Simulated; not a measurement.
The system is WS2.

```
W S
1.0
     1.57900    0.91164    6.16333
    -1.57900    0.91164    6.16333
     0.00000   -1.82327    6.16333
W S
1 2
Direct
  0.00000 0.00000 0.00000
  0.58100 0.58100 0.58100
  0.75030 0.75030 0.75030
```

Measurements of this composition are mostly on another form, of space group No. 194.

Base run:

- Program: an electronic-structure code
- Functional: r2SCAN
- Potentials or basis: all-electron LAPW, scalar-relativistic
- Cutoff: 265 eV
- Density cutoff: 1059 eV
- Basis error allowed: 0.002 eV/atom
- k mesh: 10 × 10 × 10
- Occupations: fermi-dirac, width 0.05 eV
- Spin: no spin polarisation

Its results: band gap on the k mesh 1.18 eV, indirect (least direct gap 2.37 eV); pressure 2.6 GPa; largest force 0.621 eV/Å.

After a change of settings the same cell gave: band gap on the k mesh 0.99 eV, indirect (least direct gap 2.22 eV); pressure -3.6 GPa; largest force 0.585 eV/Å. Which change was it?
A. functional from r2SCAN to PBEsol
B. functional from r2SCAN to LDA
C. functional from r2SCAN to PBEsol; hubbard terms from none to W d U = 2 eV
D. functional from r2SCAN to PBEsol; k mesh from 10 × 10 × 10 to 8 × 8 × 8

B.

r2SCAN gives the wider gap, since meta-GGAs in the generalised Kohn-Sham scheme recover part of the derivative discontinuity.

Caveats: spin-orbit coupling is left out, which moves the levels of the heavy elements.

Not every run made on this cell is shown here.

Timing: 12 timed runs behind this (inputs of 3 atoms) took 35 s to 1.7 min of wall time each (median 68 s), on 2 threads of various AMD EPYC, Arm Neoverse and Intel Xeon processors. Of these: LDA band structure, 53 s; r2SCAN band structure, 58 s; PBEsol single point, 71 s; PBEsol band structure (5 runs), 35 s to 1.7 min each. This isn't a like-for-like benchmark. The hosts were shared, so the times are rough. The program was a development build.
